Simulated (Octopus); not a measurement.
Wanted: the native input for an Octopus 16.4 run.

```yaml
Task: band structure
Functional: LDA
Potentials_or_basis: pseudodojo_pbe (PseudoDojo 0.5, PBE)
Grid_spacing: 0.140 Å
k_mesh: 7 × 7 × 7
Occupations: fermi-dirac, width 0.02 eV
Spin: no spin polarisation
Eigensolver: chebyshev_filter
k-point_symmetries_used: yes
ConvRelDens: 1e-06
ExtraStates: 6
DerivativesOrder: 8
```

Crystal: LuN.

```
Lu N
1.0
     0.00000    2.38300    2.38300
     2.38300    0.00000    2.38300
     2.38300    2.38300    0.00000
Lu N
1 1
Direct
  0.00000 0.00000 0.00000
  0.50000 0.50000 0.50000
```

One way to write it, as run:

inp (first run)

```
CalculationMode = gs
UnitsOutput = eV_Angstrom
PeriodicDimensions = 3
ExperimentalFeatures = yes
PseudopotentialSet = pseudodojo_pbe
%LatticeParameters
 1*angstrom | 1*angstrom | 1*angstrom
%
%LatticeVectors
 0 | 2.383 | 2.383
 2.383 | 0 | 2.383
 2.383 | 2.383 | 0
%
%ReducedCoordinates
 "Lu" | 0 | 0 | 0
 "N" | 0.5 | 0.5 | 0.5
%
%Spacing
 0.14041962*angstrom | 0.14041962*angstrom | 0.14041962*angstrom
%
DerivativesOrder = 8
%KPointsGrid
 7 | 7 | 7
%
KPointsUseSymmetries = yes
XCFunctional = lda_x + lda_c_pw_mod
SmearingFunction = fermi_dirac
Smearing = 0.02*eV
ExtraStates = 6
Eigensolver = chebyshev_filter
ConvRelDens = 1e-6
MaximumIter = 120
```

inp (second run)

```
CalculationMode = unocc
UnitsOutput = eV_Angstrom
PeriodicDimensions = 3
ExperimentalFeatures = yes
PseudopotentialSet = pseudodojo_pbe
%LatticeParameters
 1*angstrom | 1*angstrom | 1*angstrom
%
%LatticeVectors
 0 | 2.383 | 2.383
 2.383 | 0 | 2.383
 2.383 | 2.383 | 0
%
%ReducedCoordinates
 "Lu" | 0 | 0 | 0
 "N" | 0.5 | 0.5 | 0.5
%
%Spacing
 0.14041962*angstrom | 0.14041962*angstrom | 0.14041962*angstrom
%
DerivativesOrder = 8
KPointsUseSymmetries = no
XCFunctional = lda_x + lda_c_pw_mod
SmearingFunction = fermi_dirac
Smearing = 0.02*eV
ExtraStates = 10
Eigensolver = chebyshev_filter
MaximumIter = 60
%KPointsReduced
 1 | 0.0000000000 | 0.0000000000 | 0.0000000000
 1 | 0.0714285714 | 0.0000000000 | 0.0714285714
 1 | 0.1428571429 | 0.0000000000 | 0.1428571429
 1 | 0.2142857143 | 0.0000000000 | 0.2142857143
 1 | 0.2857142857 | 0.0000000000 | 0.2857142857
 1 | 0.3571428571 | 0.0000000000 | 0.3571428571
 1 | 0.4285714286 | 0.0000000000 | 0.4285714286
 1 | 0.5000000000 | 0.0000000000 | 0.5000000000
 1 | 0.5000000000 | 0.0833333333 | 0.5833333333
 1 | 0.5000000000 | 0.1666666667 | 0.6666666667
 1 | 0.5000000000 | 0.2500000000 | 0.7500000000
 1 | 0.4375000000 | 0.3125000000 | 0.7500000000
 1 | 0.3750000000 | 0.3750000000 | 0.7500000000
 1 | 0.3281250000 | 0.3281250000 | 0.6562500000
 1 | 0.2812500000 | 0.2812500000 | 0.5625000000
 1 | 0.2343750000 | 0.2343750000 | 0.4687500000
 1 | 0.1875000000 | 0.1875000000 | 0.3750000000
 1 | 0.1406250000 | 0.1406250000 | 0.2812500000
 1 | 0.0937500000 | 0.0937500000 | 0.1875000000
 1 | 0.0468750000 | 0.0468750000 | 0.0937500000
 1 | 0.0000000000 | 0.0000000000 | 0.0000000000
 1 | 0.0833333333 | 0.0833333333 | 0.0833333333
 1 | 0.1666666667 | 0.1666666667 | 0.1666666667
 1 | 0.2500000000 | 0.2500000000 | 0.2500000000
 1 | 0.3333333333 | 0.3333333333 | 0.3333333333
 1 | 0.4166666667 | 0.4166666667 | 0.4166666667
 1 | 0.5000000000 | 0.5000000000 | 0.5000000000
 1 | 0.5250000000 | 0.4500000000 | 0.5250000000
 1 | 0.5500000000 | 0.4000000000 | 0.5500000000
 1 | 0.5750000000 | 0.3500000000 | 0.5750000000
 1 | 0.6000000000 | 0.3000000000 | 0.6000000000
 1 | 0.6250000000 | 0.2500000000 | 0.6250000000
 1 | 0.5625000000 | 0.2500000000 | 0.6875000000
 1 | 0.5000000000 | 0.2500000000 | 0.7500000000
 1 | 0.5000000000 | 0.2916666667 | 0.7083333333
 1 | 0.5000000000 | 0.3333333333 | 0.6666666667
 1 | 0.5000000000 | 0.3750000000 | 0.6250000000
 1 | 0.5000000000 | 0.4166666667 | 0.5833333333
 1 | 0.5000000000 | 0.4583333333 | 0.5416666667
 1 | 0.5000000000 | 0.5000000000 | 0.5000000000
 1 | 0.4791666667 | 0.4791666667 | 0.5416666667
 1 | 0.4583333333 | 0.4583333333 | 0.5833333333
 1 | 0.4375000000 | 0.4375000000 | 0.6250000000
 1 | 0.4166666667 | 0.4166666667 | 0.6666666667
 1 | 0.3958333333 | 0.3958333333 | 0.7083333333
 1 | 0.3750000000 | 0.3750000000 | 0.7500000000
 1 | 0.6250000000 | 0.2500000000 | 0.6250000000
 1 | 0.5833333333 | 0.1666666667 | 0.5833333333
 1 | 0.5416666667 | 0.0833333333 | 0.5416666667
 1 | 0.5000000000 | 0.0000000000 | 0.5000000000
%
ExtraStatesToConverge = 7
EigensolverTolerance = 1e-5
```

Potentials or basis: pseudodojo_pbe (PseudoDojo 0.5, PBE).

Command:

```sh
$ OMP_NUM_THREADS=1 octopus > out.log  # on inp (first run)
$ OMP_NUM_THREADS=1 octopus > unocc.log  # on inp (second run)
```

It gave:

| Property | Result |
| --- | --- |
| Band gap along the path | none (metal or under the smearing width) |

Caveat: spin-orbit coupling is left out, which moves the levels of the heavy elements.

Run time: 7.9 min on 1 thread of Intel(R) Xeon(R) 6975P-C (Granite Rapids), on a shared host, peak memory 1.1 GiB.
